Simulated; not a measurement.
## Electric field gradients in BeF₂

The cell is a computed structure from the Materials Project (it need not be an observed phase).

```cif
data_BeF2
_symmetry_space_group_name_H-M 'I-43m'
_symmetry_Int_Tables_number 217
_cell_length_a 8.2862
_cell_length_b 8.2862
_cell_length_c 8.2862
_cell_angle_alpha 90.000
_cell_angle_beta 90.000
_cell_angle_gamma 90.000
loop_
_atom_site_label
_atom_site_type_symbol
_atom_site_symmetry_multiplicity
_atom_site_Wyckoff_symbol
_atom_site_fract_x
_atom_site_fract_y
_atom_site_fract_z
Be Be 12 d 0.5000 0.2500 0.0000
F F 24 g 0.5548 0.1428 0.1428
```

One atom of each set is listed; the run and its k-mesh use a cell of 18 atoms with edges of 7.18, 7.18, 7.18 Å.

The numbers come from a DFT calculation (PBE, plane waves and PAW, scalar-relativistic, 420 eV cutoff, Γ-centred 4×4×4 k-points, Fermi–Dirac smearing 0.02 eV).

Conventions: |V_zz| ≥ |V_yy| ≥ |V_xx|, η = (V_xx − V_yy)/V_zz, C_Q = eQV_zz/h.

⁹Be: I = 3/2, Q = 52.88 mb. Q values from Pyykkö, Mol. Phys. 116, 1328 (2018).

| site | atoms | first shell | V_xx, V_yy, V_zz (10²¹ V/m²) | η | C_Q (MHz) |
| --- | --- | --- | --- | --- | --- |
| Be | 6 | 4 F at 1.55 Å | 0.021, 0.021, -0.043 | 0.00 | -0.055 |
| F | 12 | 2 Be at 1.55 Å, angle 142° | -4.15, -6.14, 10.29 | 0.19 | – |

An axis of threefold or higher order runs through Be, so V_zz lies along it and η is zero. At F V_zz runs parallel to the line that joins its two neighbours (within 1°).

F has no stable isotope with a ground-state quadrupole moment in the table, so no C_Q is given.

Run time: the run behind this (18 atoms in its input) took 15 s of wall time on one thread of Arm Neoverse V2. Launch command: `dft run input.yaml --threads 1 --pin off --max-ram 2560MiB --backend cpu --events-out ev --progress --plain --runs-dir out`. The host was shared, so the time is rough. The program was a development build.
